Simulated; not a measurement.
Vibrational response of GeS₂

Level of theory: DFT PBEsol, scalar-relativistic, plane waves, PAW. Settings: 420 eV plane-wave cutoff, Γ-centred 8×8×2 mesh, fixed occupations. No spin polarisation. Phonons by linear response, acoustic sum rule imposed.

The cell, relaxed at this level:
```yaml
crystal:
  lattice:
    - [3.47042, 0.00000, 0.00000]
    - [0.00000, 3.47042, 0.00000]
    - [0.00000, 0.00000, 11.07507]
  atoms:
    - { symbol: Ge, position: [0.00000, 0.00000, 0.50000] }
    - { symbol: Ge, position: [0.50000, 0.50000, 0.00000] }
    - { symbol: S, position: [0.00000, 0.50000, 0.87175] }
    - { symbol: S, position: [0.00000, 0.50000, 0.37175] }
    - { symbol: S, position: [0.50000, 0.00000, 0.62825] }
    - { symbol: S, position: [0.50000, 0.00000, 0.12825] }
```

The crystal is built of layers and no dispersion correction was added, so the binding between them is poorly described, and with it their spacing and whatever depends on it. The run warned that the force constants aren't converged on this k mesh, so the frequencies and all that is formed from them are rough.

Optical modes at Γ; i marks an imaginary frequency:
```
frequency (meV) degeneracy IR intensity of the level ((D/Å)²/amu)
            4.0           2                                    0.00
            4.9           1                                    0.00
           14.6           2                                    3.20
           15.8           2                                    0.00
           40.6           2                                   34.01
           41.4           2                                    0.00
           42.3           1                                    0.00
           42.7           1                                    0.00
           55.1           1                                    3.16
           56.0           1                                    0.00
```

All 15 optical modes at Γ are real: no displacement of atoms at fixed cell lowers the energy to second order. Strains and modes at other wave vectors aren't tested by this run.

This form isn't the usual stable structure of the compound.

Cost: 1 run of about 4.6 core-minutes, on Intel Xeon Platinum 8488C (Sapphire Rapids) (shared hosts).